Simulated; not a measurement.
**Sn2Ir: single point with PBE**

Sn2Ir:

```
CELL_PARAMETERS angstrom
0.00000 3.16900 3.16900
3.16900 0.00000 3.16900
3.16900 3.16900 0.00000
ATOMIC_POSITIONS crystal
Ir 0.98567 0.01274 0.99549
Sn 0.75928 0.74769 0.73620
Sn 0.24717 0.25754 0.24594
```

The cell isn't the ideal one: atoms moved at random, drawn with an rms of 0.05 Å.

- Program: an electronic-structure code
- Task: single point
- Functional: PBE
- Potentials or basis: all-electron LAPW, scalar-relativistic
- Cutoff: 286 eV (chosen from the basis error)
- Basis error allowed: 0.001 eV/atom
- k mesh: 7 × 7 × 7
- Occupations: fermi-dirac, width 0.05 eV
- Spin: no spin polarisation

* Pressure: 5.6 GPa
* Largest force: 0.588 eV/Å
* Band gap on the k mesh: none (metal or under the smearing width)

Forces on the atoms (eV/Å):
```
Ir  -0.411  0.349  0.163
Sn   0.548 -0.196 -0.085
Sn  -0.137 -0.153 -0.078
```

Stress tensor (GPa, compression positive):
```
 5.67 -0.08  0.03
-0.08  5.48 -1.06
 0.03 -1.06  5.52
```

Levels at points of the mesh, in eV from the Fermi level:
```tsv
k point	band 39	band 40	band 41	band 42	band 43	band 44	band 45	band 46	band 47	band 48
(0.00, 0.00, 0.00)	-2.16	-2.16	-2.15	3.48	3.64	3.77	3.82	3.92	3.96	4.53
```

Run time: 81 s on 2 threads of Intel(R) Xeon(R) Platinum 8488C (Sapphire Rapids), with other jobs on the host, peak memory 1.2 GiB.

Spin-orbit coupling is left out, which matters for the levels of Ir.
